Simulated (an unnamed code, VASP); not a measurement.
One calculation of Cr, two programs

File INCAR:

```
SYSTEM = Cr
PREC     = Accurate       ! precision mode
ENCUT    = 520            ! plane-wave cutoff, eV
EDIFF    = 1E-6           ! SCF threshold, eV
ISMEAR   = 0              ! smearing method
SIGMA    = 0.15           ! smearing width, eV
LREAL    = .FALSE.        ! projectors in reciprocal space
LASPH    = .TRUE.         ! aspherical terms in the spheres
NELM     = 80             ! most SCF steps
ALGO     = Normal         ! electronic algorithm
ISIF     = 2              ! what is computed and relaxed
LWAVE    = .FALSE.        ! write WAVECAR
LCHARG   = .TRUE.         ! write CHGCAR
GGA      = PE             ! functional
LELF     = .TRUE.         ! ELF
LVHAR    = .TRUE.       
NBANDS   = 12             ! bands
```

The input KPOINTS:

```
Automatic mesh
0
G
  24 24 24
  0 0 0
```

POSCAR

```
Cr
1.0
   -1.3265940000      1.3265940000      1.4419500000
    1.3265940000     -1.3265940000      1.4419500000
    1.3265940000      1.3265940000     -1.4419500000
Cr
1
Direct
    0.0000000000      0.0000000000      0.0000000000
```

Input for the unnamed code:

```yaml
crystal:
  lattice:
    - [-1.326594, 1.326594, 1.44195]
    - [1.326594, -1.326594, 1.44195]
    - [1.326594, 1.326594, -1.44195]
  atoms:
    - { symbol: Cr, position: [0.0, 0.0, 0.0] }
basis:
  ecutwfc: 420
kpoints:
  mp_grid: { grid: [24, 24, 24] }
hamiltonian:
  xc: pbe
scf:
  occupations: { method: gaussian, width: 0.15 }
output:
  forces: true
  stress: true
  eigenvalues: true
  write_density: true
  write_potential: true
  elf: true
  volumetric_format: npy
```

Change from the starting cell: strain -0.080 along x and y, +0.000 along z, atoms carried along.

Alike in both runs: task single point; functional PBE; k mesh 24 × 24 × 24; occupations gaussian, width 0.15 eV; no spin polarisation.

```csv
,VASP,unnamed code
version,VASP 6.6.1,unnamed code
potentials or method,"VASP PAW PBE potentials, release 64 (Cr_pv)","scalar-relativistic, plane waves, PAW"
plane-wave cutoff (eV),520,420
valence electrons in the cell,12,14
```

```tsv
	VASP	unnamed code	unnamed code less VASP
gap on the k mesh at the Fermi level (eV)	none	none	-
pressure (GPa)	44.5	45.1	+0.57
largest component of the traceless stress (GPa)	23.72	23.86	+0.140
```

A gap of «none» marks a metal or a gap that the smearing closes. The two sets of potentials don't hold the same shells in valence.

Caveats: so large a pressure means that the cell lies far from this level's equilibrium, or that cutoff or potentials fall short (VASP); the run has no spin polarisation. Spin polarisation is off, so any magnetic state and its effect on volume and gap are missing.

Run times:

- unnamed code: 8 s of wall time on 1 thread of an Arm Neoverse V2, started by `dft run input.yaml --threads 1 --pin off --max-ram 2560MiB --backend cpu --events-out ev --progress --plain --runs-dir out`.

Each run was timed once on a shared host, so it is rough. A run may also have computed things that aren't shown. The unnamed code was a development build. These times show the scale of the cost.
